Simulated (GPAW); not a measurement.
# ZnS (F-43m) in GPAW: further runs

One crystal, ZnS, is run at these levels: BLYP, PBE; tasks: relaxation of cell and atoms, single point.

All numbers are computed with GPAW 26.7.0; they aren't measurements. Logs are shortened: lines on timing, memory, paths and dates and some standing lists are left out, and cuts for length are marked. The log counts tension as positive stress, the text compression.

**The experiment to reproduce.**

“Electronic, vibrational, and thermodynamic properties of ZnS (zincblende and rocksalt structure)”, 2009, arxiv:0911.5022 quotes, for a bulk crystal of ZnS at 19 K: band gap 3.85 eV (direct).

The results are compared with them further down.

## (1) The structure

Symmetry: F-43m, No. 216, cubic system. Conventional cell: a = 5.404 Å, b = 5.404 Å, c = 5.404 Å, α = 90.00°, β = 90.00°, γ = 90.00°. Around Zn (site symmetry -43m) lie 4 S at 2.34 Å. S (site symmetry -43m) is surrounded by 4 Zn at 2.34 Å.

## (2) Relaxation of cell and atoms, BLYP, target pressure 10 GPa, at which the enthalpy is minimised

File run.py:

```python
from ase.filters import FrechetCellFilter
from ase.io import read, write
from ase.optimize import BFGS
from ase.units import GPa
from gpaw import GPAW, PW, setup_paths

setup_paths.insert(0, '.')

atoms = read('POSCAR')

calc = GPAW(mode=PW(600),
            xc='BLYP',
            kpts={'size': (9, 9, 9), 'gamma': True},
            occupations={'name': 'fermi-dirac', 'width': 0.05},
            nbands=18,
            convergence={'density': 1e-05, 'forces': 0.0001},
            eigensolver='davidson',
            maxiter=150,
            txt='gpaw.txt')
atoms.calc = calc
opt = BFGS(FrechetCellFilter(atoms, scalar_pressure=10 * GPa), trajectory='relax.traj', logfile='-')
done = opt.run(fmax=0.02, steps=100)
calc.write('gs.gpw')
write('result.traj', atoms)
print('Converged:', done)
print('Cell:', atoms.cell.cellpar().round(4))
print('Volume:', round(atoms.get_volume(), 4))
print(atoms.get_scaled_positions().round(5))
```

File POSCAR:

```
ZnS
1.0
    0.0000000000      2.7020000000      2.7020000000
    2.7020000000      0.0000000000      2.7020000000
    2.7020000000      2.7020000000      0.0000000000
Zn S
1 1
Direct
    0.7500000000      0.7500000000      0.7500000000
    0.0000000000      0.0000000000      0.0000000000
```

Potentials or basis: PAW data sets generated in the run's folder for this functional, pw.

On the command line:

```
> gpaw-setup -f BLYP S Zn
> OMP_NUM_THREADS=1 python run.py
```

gpaw.txt:

```text
__  _  _
 | _ |_)|_||  |
 |__||  | ||/\| - 26.7.0

Input parameters:
  mode=PW(ecut=600.0),
  convergence={'density': 1e-05, 'forces': 0.0001},
  eigensolver=Davidson(niter=2),
  kpts=MonkhorstPack(size=(9, 9, 9), gamma=True),
  maxiter=150,
  nbands=18,
  occupations=Occupations(name='fermi-dirac', width=0.05),
  xc=XC(name='BLYP')

Diagonalizing LCAO Hamiltonian
Converting LCAO to pw mode

                    Zn

       S

Atoms  # Å, Bohr magnetons
|   | symbol |        x |        y |        z |    initial magnetic moments |
|---|--------|----------|----------|----------|-----------------------------|
| 0 |     Zn | 4.053000 | 4.053000 | 4.053000 | ( 0.0000,  0.0000,  0.0000) |
| 1 |      S | 0.000000 | 0.000000 | 0.000000 | ( 0.0000,  0.0000,  0.0000) |

Unit cell  # Å
| periodic |        x |        y |        z |  lengths |    angles |
|----------|----------|----------|----------|----------|-----------|
|      yes | 0.000000 | 2.702000 | 2.702000 | 3.821205 | 60.000000 |
|      yes | 2.702000 | 0.000000 | 2.702000 | 3.821205 | 60.000000 |
|      yes | 2.702000 | 2.702000 | 0.000000 | 3.821205 | 60.000000 |

Number of symmetries: 24
Symmetry operations  # r_c * U_cc + t_c -> r_c
|    | kind |            matrix            |
|----|------|------------------------------|
|  0 |  E   |  1, 0, 0,  0, 1, 0,  0, 0, 1 |
|  1 |  σ   |  1, 0, 0,  0, 0, 1,  0, 1, 0 |
|  2 |  σ   |  1, 0,-1,  0, 1,-1,  0, 0,-1 |
|  3 |  C3  |  1, 0,-1,  0, 0,-1,  0, 1,-1 |
|  4 |  C3  |  1,-1, 0,  0,-1, 1,  0,-1, 0 |
|  5 |  σ   |  1,-1, 0,  0,-1, 0,  0,-1, 1 |
|  6 |  σ   |  0, 1, 0,  1, 0, 0,  0, 0, 1 |
|  7 |  C3  |  0, 1, 0,  0, 0, 1,  1, 0, 0 |
|  8 |  C2  |  0, 1,-1,  1, 0,-1,  0, 0,-1 |
[... 149 lines left out ...]
SCF iterations
|iter     | |      energy | eigst |  dens |force |
|---------|-|-------------|-------|-------|------|
|iter:   1| |   -6.218823 | -0.16 |       |      |
|iter:   2| |   -6.140736 | -1.19 | -1.15 |      |
|iter:   3| |   -5.841152 | -1.36 | -1.19 |      |
|iter:   4| |   -5.817885 | -2.12 | -1.76 |      |
|iter:   5| |   -5.811701 | -2.94 | -2.07 |      |
|iter:   6| |   -5.811977c| -4.17 | -2.46 |      |
|iter:   7| |   -5.811984c| -5.61 | -3.52 |      |
|iter:   8| |   -5.811988c| -6.14 | -3.89 |      |
|iter:   9| |   -5.811988c| -7.68c| -4.90 |      |
|iter:  10| |   -5.811988c| -8.33c| -5.35c|      |
|iter:  11| |   -5.811988c| -9.33c| -5.60c|-16.38c|

Converged in 11 steps
Energy contributions relative to reference atoms: (reference = -59734.185231)
[... 43 lines left out ...]
Stress tensor  # eV/Ang^3
|         x |         y |         z |
|-----------|-----------|-----------|
| -0.029695 | -0.000000 | -0.000000 |
| -0.000000 | -0.029695 |  0.000000 |
| -0.000000 |  0.000000 | -0.029695 |

Forces  # eV/Ang
|       x |       y |       z |
|---------|---------|---------|
| 0.00000 | 0.00000 | 0.00000 |  # Zn   0
| 0.00000 | 0.00000 | 0.00000 |  # S    1

Interpolating wave functions to new cell

                    Zn

       S

Atoms  # Å, Bohr magnetons
|   | symbol |        x |        y |         z |    initial magnetic moments |
|---|--------|----------|----------|-----------|-----------------------------|
| 0 |     Zn | 4.034357 | 4.034357 |  4.034357 | ( 0.0000,  0.0000,  0.0000) |
| 1 |      S | 0.000000 | 0.000000 | -0.000000 | ( 0.0000,  0.0000,  0.0000) |

Unit cell  # Å
| periodic |        x |        y |         z |  lengths |    angles |
|----------|----------|----------|-----------|----------|-----------|
|      yes | 0.000000 | 2.689571 |  2.689571 | 3.803628 | 60.000000 |
|      yes | 2.689571 | 0.000000 |  2.689571 | 3.803628 | 60.000000 |
|      yes | 2.689571 | 2.689571 | -0.000000 | 3.803628 | 60.000000 |
[... 222 lines left out ...]
Stress tensor  # eV/Ang^3
|         x |         y |         z |
|-----------|-----------|-----------|
| -0.036951 | -0.000000 |  0.000000 |
| -0.000000 | -0.036951 |  0.000000 |
|  0.000000 |  0.000000 | -0.036951 |

Forces  # eV/Ang
|        x |        y |        z |
|----------|----------|----------|
| -0.00000 |  0.00000 | -0.00000 |  # Zn   0
|  0.00000 | -0.00000 |  0.00000 |  # S    1

Interpolating wave functions to new cell

                    Zn

       S

Atoms  # Å, Bohr magnetons
|   | symbol |        x |         y |        z |    initial magnetic moments |
|---|--------|----------|-----------|----------|-----------------------------|
| 0 |     Zn | 3.973401 |  3.973401 | 3.973401 | ( 0.0000,  0.0000,  0.0000) |
| 1 |      S | 0.000000 | -0.000000 | 0.000000 | ( 0.0000,  0.0000,  0.0000) |

Unit cell  # Å
| periodic |        x |        y |         z |  lengths |    angles |
|----------|----------|----------|-----------|----------|-----------|
|      yes | 0.000000 | 2.648934 |  2.648934 | 3.746158 | 60.000000 |
|      yes | 2.648934 | 0.000000 |  2.648934 | 3.746158 | 60.000000 |
|      yes | 2.648934 | 2.648934 | -0.000000 | 3.746158 | 60.000000 |
[... 223 lines left out ...]
Stress tensor  # eV/Ang^3
|         x |         y |         z |
|-----------|-----------|-----------|
| -0.064089 |  0.000000 | -0.000000 |
|  0.000000 | -0.064089 |  0.000000 |
| -0.000000 |  0.000000 | -0.064089 |

Forces  # eV/Ang
|        x |       y |       z |
|----------|---------|---------|
| -0.00000 | 0.00000 | 0.00000 |  # Zn   0
|  0.00000 | 0.00000 | 0.00000 |  # S    1

Interpolating wave functions to new cell

                    Zn

       S

Atoms  # Å, Bohr magnetons
|   | symbol |        x |         y |        z |    initial magnetic moments |
|---|--------|----------|-----------|----------|-----------------------------|
| 0 |     Zn | 3.976976 |  3.976976 | 3.976976 | ( 0.0000,  0.0000,  0.0000) |
| 1 |      S | 0.000000 | -0.000000 | 0.000000 | ( 0.0000,  0.0000,  0.0000) |

Unit cell  # Å
| periodic |        x |        y |         z |  lengths |    angles |
|----------|----------|----------|-----------|----------|-----------|
|      yes | 0.000000 | 2.651317 |  2.651317 | 3.749529 | 60.000000 |
|      yes | 2.651317 | 0.000000 |  2.651317 | 3.749529 | 60.000000 |
|      yes | 2.651317 | 2.651317 | -0.000000 | 3.749529 | 60.000000 |
[... 163 lines left out ...]
SCF iterations
|iter     | |      energy | eigst |  dens |force |
|---------|-|-------------|-------|-------|------|
|iter:   1| |   -5.712813 |       |       |      |
|iter:   2| |   -5.712777 | -5.01 | -2.86 |      |
|iter:   3| |   -5.712748c| -4.34 | -2.88 |      |
|iter:   4| |   -5.712602c| -4.56 | -3.21 |      |
|iter:   5| |   -5.712593c| -6.01 | -3.62 |      |
|iter:   6| |   -5.712593c| -6.30 | -3.98 |      |
|iter:   7| |   -5.712592c| -7.65c| -4.59 |      |
|iter:   8| |   -5.712592c| -8.52c| -5.16c|      |
|iter:   9| |   -5.712592c| -9.55c| -5.74c|-15.99c|

Converged in 9 steps
Energy contributions relative to reference atoms: (reference = -59734.185231)
[... 43 lines left out ...]
Stress tensor  # eV/Ang^3
|         x |         y |         z |
|-----------|-----------|-----------|
| -0.062339 |  0.000000 | -0.000000 |
|  0.000000 | -0.062339 |  0.000000 |
| -0.000000 |  0.000000 | -0.062339 |

Forces  # eV/Ang
|        x |        y |        z |
|----------|----------|----------|
| -0.00000 | -0.00000 | -0.00000 |  # Zn   0
|  0.00000 |  0.00000 |  0.00000 |  # S    1

# Writing to gs.gpw (mode='')
```

It took 58 s on 1 thread of Arm Neoverse V2, shared host; peak memory 0.2 GiB.

What came out:

* Free energy: -5.7126 eV
* Relaxed volume: 18.64 Å³/atom
* Relaxed cell: a = 3.750 Å, b = 3.750 Å, c = 3.750 Å, α = 60.00°, β = 60.00°, γ = 60.00°
* Space group after relaxing (to 0.05 Å): F-43m (No. 216)
* Energy change on relaxing (the enthalpy is what falls): +49.7 meV/atom
* Ionic steps: 4
* Pressure after relaxing: 10.0 GPa
* Band gap on the k mesh: 2.36 eV, direct

The path:
```tsv
step	energy change (eV)	largest force (eV/Å)	pressure (GPa)	volume (Å³)
1	0.0000	0.0000	4.76	39.45
2	0.0182	0.0000	5.92	38.91
3	0.1058	0.0000	10.27	37.17
4	0.0994	0.0000	9.99	37.27
```

Final structure:
```
Zn S
1.0
     0.00000    2.65132    2.65132
     2.65132    0.00000    2.65132
     2.65132    2.65132    0.00000
Zn S
1 1
Cartesian
  3.9770 3.9770 3.9770
  0.0000 0.0000 0.0000
```

Caveat: the real-space grid changes only in steps as the cell moves. As with any semilocal functional, this BLYP gap is likely too small.

## (3) Single point, PBE

File run.py:

```python
from ase.dft.bandgap import bandgap
from ase.io import read, write
from ase.units import Bohr, GPa
from gpaw import GPAW, PW
from gpaw.elf import elf_from_dft_calculation

atoms = read('POSCAR')

calc = GPAW(mode=PW(600),
            xc='PBE',
            kpts={'size': (9, 9, 9), 'gamma': True},
            occupations={'name': 'methfessel-paxton', 'order': 0, 'width': 0.012},
            nbands=18,
            convergence={'density': 1e-05, 'energy': 1e-05},
            maxiter=150,
            txt='gpaw.txt')
atoms.calc = calc
energy = atoms.get_potential_energy()
forces = atoms.get_forces()
stress = atoms.get_stress()
calc.write('gs.gpw')
write('result.traj', atoms)
print(f'Energy: {energy:.6f} eV')
print('Forces (eV/A):')
print(forces.round(4))
print('Stress (GPa):', (stress / GPa).round(3))
print('Fermi level:', round(calc.get_fermi_level(), 4), 'eV')
print(f'Gap: {bandgap(calc)[0]:.4f} eV, direct: {bandgap(calc, direct=True)[0]:.4f} eV')

# fields on the real-space grid
write('density.cube', atoms, data=calc.get_pseudo_density() * Bohr**3)
write('potential.cube', atoms, data=calc.get_electrostatic_potential())
write('elf.cube', atoms, data=elf_from_dft_calculation(calc).data)
```

POSCAR is that of step 2.

Potentials or basis: GPAW PAW data sets (gpaw-data 1.2.1), pw.

On the command line:

```
> OMP_NUM_THREADS=1 python run.py
```

It took 17 s on 1 thread of Arm Neoverse V2, shared host; peak memory 0.16 GiB.

It converged, with:

| Item | Value |
| --- | --- |
| Free energy | -6.9234 eV |
| Pressure | 1.6 GPa |
| Band gap on the k mesh | 2.10 eV, direct |

Levels at points of the mesh, in eV from the valence-band top:
```
           k point  band 7  band 8  band 9  band 10  band 11  band 12
(0.00, 0.00, 0.00)    0.00    0.00    0.00     2.10     6.37     6.37
```

## (4) Single point, PBE

File run.py:

```python
from ase.dft.bandgap import bandgap
from ase.io import read, write
from ase.units import GPa
from gpaw import GPAW, PW

atoms = read('POSCAR')

calc = GPAW(mode=PW(600),
            xc='PBE',
            kpts={'size': (9, 9, 9), 'gamma': True},
            occupations={'name': 'methfessel-paxton', 'order': 0, 'width': 0.013000000000000001},
            nbands=18,
            convergence={'density': 1e-05, 'energy': 1e-05},
            maxiter=150,
            txt='gpaw.txt')
atoms.calc = calc
energy = atoms.get_potential_energy()
forces = atoms.get_forces()
stress = atoms.get_stress()
calc.write('gs.gpw')
write('result.traj', atoms)
print(f'Energy: {energy:.6f} eV')
print('Forces (eV/A):')
print(forces.round(4))
print('Stress (GPa):', (stress / GPa).round(3))
print('Fermi level:', round(calc.get_fermi_level(), 4), 'eV')
print(f'Gap: {bandgap(calc)[0]:.4f} eV, direct: {bandgap(calc, direct=True)[0]:.4f} eV')
```

POSCAR is that of step 3.

Potentials or basis: GPAW PAW data sets (gpaw-data 1.2.1), pw.

On the command line:

```
> OMP_NUM_THREADS=1 python run.py
```

gpaw.txt:

```text
__  _  _
 | _ |_)|_||  |
 |__||  | ||/\| - 26.7.0

Input parameters:
  mode=PW(ecut=600.0),
  convergence={'density': 1e-05, 'energy': 1e-05},
  kpts=MonkhorstPack(size=(9, 9, 9), gamma=True),
  maxiter=150,
  nbands=18,
  occupations=Occupations(name='methfessel-paxton', order=0, width=0.013000000000000001),
  xc=XC(name='PBE')

Diagonalizing LCAO Hamiltonian
Converting LCAO to pw mode

                    Zn

       S

Atoms  # Å, Bohr magnetons
|   | symbol |        x |        y |        z |    initial magnetic moments |
|---|--------|----------|----------|----------|-----------------------------|
| 0 |     Zn | 4.053000 | 4.053000 | 4.053000 | ( 0.0000,  0.0000,  0.0000) |
| 1 |      S | 0.000000 | 0.000000 | 0.000000 | ( 0.0000,  0.0000,  0.0000) |

Unit cell  # Å
| periodic |        x |        y |        z |  lengths |    angles |
|----------|----------|----------|----------|----------|-----------|
|      yes | 0.000000 | 2.702000 | 2.702000 | 3.821205 | 60.000000 |
|      yes | 2.702000 | 0.000000 | 2.702000 | 3.821205 | 60.000000 |
[... 179 lines left out ...]

Energy contributions:
  Kinetic:          10.974489
  Coulomb:          -9.307937
  Zero:              0.056342
  External:          0.000000
  Xc:               -8.646264
  Entropy:           0.000000
  Spinorbit:         0.000000
  ----------------------------
  Free energy:      -6.923369
  Extrapolated:     -6.923369

dipole moment: (-14.590608, -14.590608, -14.590608)  # |e|*Ang

Fermi level: 4.497
Eigenvalues  # (at kpt = [0.000, 0.000, 0.000])
| band index |      eig [eV] | occ [0-2] |
|------------|---------------|-----------|
|          0 |        -9.388 |     2.000 |
|          1 |        -2.563 |     2.000 |
|          2 |        -2.563 |     2.000 |
|          3 |        -2.563 |     2.000 |
|          4 |        -2.069 |     2.000 |
|          5 |        -2.069 |     2.000 |
[... 10 lines left out ...]
|         16 |        18.294 |     0.000 |
|         17 |        18.294 |     0.000 |

Gap: 2.104 eV
Transition (v -> c):
  (s=0, k=0, n=8, [0.00, 0.00, 0.00]) -> (s=0, k=0, n=9, [0.00, 0.00, 0.00])
No difference between direct/indirect transitions

Forces  # eV/Ang
|       x |        y |       z |
|---------|----------|---------|
| 0.00000 |  0.00000 | 0.00000 |  # Zn   0
| 0.00000 | -0.00000 | 0.00000 |  # S    1

Stress tensor  # eV/Ang^3
|         x |         y |         z |
|-----------|-----------|-----------|
| -0.010136 |  0.000000 |  0.000000 |
|  0.000000 | -0.010136 |  0.000000 |
|  0.000000 |  0.000000 | -0.010136 |

# Writing to gs.gpw (mode='')
```

stdout:

```text
Energy: -6.923369 eV
Forces (eV/A):
[[ 0.  0.  0.]
 [ 0. -0.  0.]]
Stress (GPa): [-1.624 -1.624 -1.624  0.     0.     0.   ]
Fermi level: 4.4967 eV
Gap: 2.1040 eV, direct: 2.1040 eV
```

Run time: 17 s. Hardware: 1 thread of Arm Neoverse V2, shared host; peak memory 0.16 GiB.

Results:

- Free energy: -6.9234 eV
- Pressure: 1.6 GPa
- Band gap on the k mesh: 2.10 eV, direct

## (5) Single point, PBE

Edit run.py of step 4 so:

```diff
@@ -5,3 +5,3 @@
 
-atoms = read('POSCAR')
+atoms = read('ZnS.xyz')
 
@@ -10,3 +10,3 @@
             kpts={'size': (9, 9, 9), 'gamma': True},
-            occupations={'name': 'methfessel-paxton', 'order': 0, 'width': 0.013000000000000001},
+            occupations={'name': 'methfessel-paxton', 'order': 0, 'width': 0.014},
             nbands=18,
```

File ZnS.xyz:

```xyz
2
Lattice="0.0000000000 2.7020000000 2.7020000000 2.7020000000 0.0000000000 2.7020000000 2.7020000000 2.7020000000 0.0000000000" Properties=species:S:1:pos:R:3 pbc="T T T"
Zn     4.0530000000      4.0530000000      4.0530000000
S      0.0000000000      0.0000000000      0.0000000000
```

On the command line:

```
> OMP_NUM_THREADS=1 python run.py
```

Run time: 17 s. Hardware: 1 thread of Arm Neoverse V2, shared host; peak memory 0.16 GiB.

Results (log left out):

```
Free energy            : -6.9234 eV
Pressure               : 1.6 GPa
Band gap on the k mesh : 2.10 eV, direct
```

Levels at points of the mesh, in eV from the valence-band top:
| k point | band 7 | band 8 | band 9 | band 10 | band 11 | band 12 |
| --- | --- | --- | --- | --- | --- | --- |
| (0.00, 0.00, 0.00) | 0.00 | 0.00 | 0.00 | 2.10 | 6.37 | 6.37 |

## (6) Overview

| task | level | potentials or basis | cell | smearing | eigensolver | optimizer | fmax | max steps | target pressure | gap on the mesh (eV) | pressure (GPa) |
| --- | --- | --- | --- | --- | --- | --- | --- | --- | --- | --- | --- |
| relaxation of cell and atoms | BLYP | PAW data sets generated in the run's folder for this functional, pw | relaxed to 10 GPa | fermi-dirac 0.05 eV | davidson | BFGS | 0.02 eV/Å | 100 | 10 GPa | 2.36 | 10.0 |
| single point | PBE | GPAW PAW data sets (gpaw-data 1.2.1), pw | as given | gaussian 0.012 eV | - | - | - | - | - | 2.10 | 1.6 |
| single point | PBE | GPAW PAW data sets (gpaw-data 1.2.1), pw | as given | gaussian 0.013 eV | - | - | - | - | - | 2.10 | 1.6 |
| single point | PBE | GPAW PAW data sets (gpaw-data 1.2.1), pw | as given | gaussian 0.014 eV | - | - | - | - | - | 2.10 | 1.6 |

Alike in all rows: no spin polarisation; k mesh 9 × 9 × 9; cutoff (eV) 600.

Caveats: the real-space grid changes only in steps as the cell moves (some runs).

Total energies depend on the potentials used, so only differences within one code and one set of settings carry meaning.

## (7) Against experiment

Step 3. A measured gap of ZnS is 3.85 eV (direct; 19 K; quoted in “Electronic, vibrational, and thermodynamic properties of ZnS (zincblende and rocksalt structure)”, 2009, arxiv:0911.5022); the calculated 2.10 eV misses it by -1.75 eV. The value is that of PBE, without temperature or zero-point motion. Semilocal functionals fall short of measured gaps as a rule.

Step 4. Measured gap of ZnS: 3.85 eV (direct; 19 K; quoted in “Electronic, vibrational, and thermodynamic properties of ZnS (zincblende and rocksalt structure)”, 2009, arxiv:0911.5022). This calculation gives 2.10 eV (-1.75 eV). The value is that of PBE, without temperature or zero-point motion. Semilocal functionals fall short of measured gaps as a rule.

Step 5. A measured gap of ZnS is 3.85 eV (direct; 19 K; quoted in “Electronic, vibrational, and thermodynamic properties of ZnS (zincblende and rocksalt structure)”, 2009, arxiv:0911.5022); the calculated 2.10 eV misses it by -1.75 eV. The value is that of PBE, without temperature or zero-point motion. Semilocal functionals fall short of measured gaps as a rule.
